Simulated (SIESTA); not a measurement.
## SnS under changes of volume

One of the cells (24.192 Å³/atom); the others are scaled copies at fixed shape and fractional positions:

```
Sn S
1.0
    11.20000    0.00000    0.00000
     0.00000    3.98700    0.00000
     0.00000    0.00000    4.33400
Sn S
4 4
Direct
  0.88060 0.75000 0.88020
  0.61940 0.25000 0.38020
  0.38060 0.75000 0.61980
  0.11940 0.25000 0.11980
  0.14920 0.75000 0.52070
  0.35080 0.25000 0.02070
  0.64920 0.75000 0.97930
  0.85080 0.25000 0.47930
```

```yaml
Program: SIESTA 5.4.2
Functional: AM05
Potentials_or_basis: PseudoDojo 0.4 standard (PBEsol files)
Basis: DZP (energy shift 0.002 Ry)
Grid_cutoff: 500 Ry
Energy_shift: 0.002 Ry
k_mesh: 3 × 7 × 6
Occupations: fermi-dirac, width 0.05 eV
Spin: no spin polarisation
```

| volume (Å³/atom) | energy over the lowest point (meV/atom) | pressure (GPa) | gap on the mesh (eV) | largest force (eV/Å) |
| --- | --- | --- | --- | --- |
| 22.740 | 30.89 | 5.5 | 0.70 | 0.781 |
| 23.224 | 16.76 | 3.9 | 0.78 | 0.623 |
| 23.708 | ? | ? | ? | ? |
| 24.192 | 1.78 | 1.2 | 0.93 | 0.320 |
| 24.675 | 0.00 | 0.0 | 0.99 | 0.217 |
| 25.159 | 1.63 | -1.0 | 1.02 | 0.125 |
| 25.643 | 6.21 | -2.0 | 1.05 | 0.066 |

Question: What does the run at 23.708 Å³/atom give?

Answer: Energy over the lowest point 7.21 meV/atom; pressure 2.5 GPa; gap on the mesh 0.86 eV; largest force 0.464 eV/Å.

Worked out: A Birch-Murnaghan fit of order 3 (a polynomial in V^(-2/3)) to the other rows has its minimum at 24.68 Å³/atom with B0 = V·E''(V) = 56 GPa and B' = 4.3 at fixed shape and positions, which overstates the stiffness. It gives 7.21 meV/atom at 23.708 Å³/atom, against the run's 7.21, and -dE/dV = 2.5 GPa, against 2.5. A parabola through the other rows of the gap, of slope 3.49 eV per unit of ln V there, gives 0.87 eV, against the run's 0.86.

Energies are extrapolated to zero smearing.

Caveats: semicore shells carry a single zeta, which can move pressures by several GPa and volumes by a few percent; the potentials were made for another functional, which shifts forces and pressure; spin-orbit coupling is left out, which moves the levels of the heavy elements; an odd mesh through Γ misses points on the zone boundary, where band edges often lie; the basis of atomic orbitals isn't converged, which shifts pressures, moduli and gaps.

Timing: 7 timed runs behind this (AM05 single point; inputs of 8 atoms) needed 2.2 to 2.4 min of wall time each (median 2.3 min), on one thread of Arm Neoverse V1. Launch command of the longest: `siesta < SnS.fdf > SnS.out 2>&1`. The hosts were shared with other jobs.
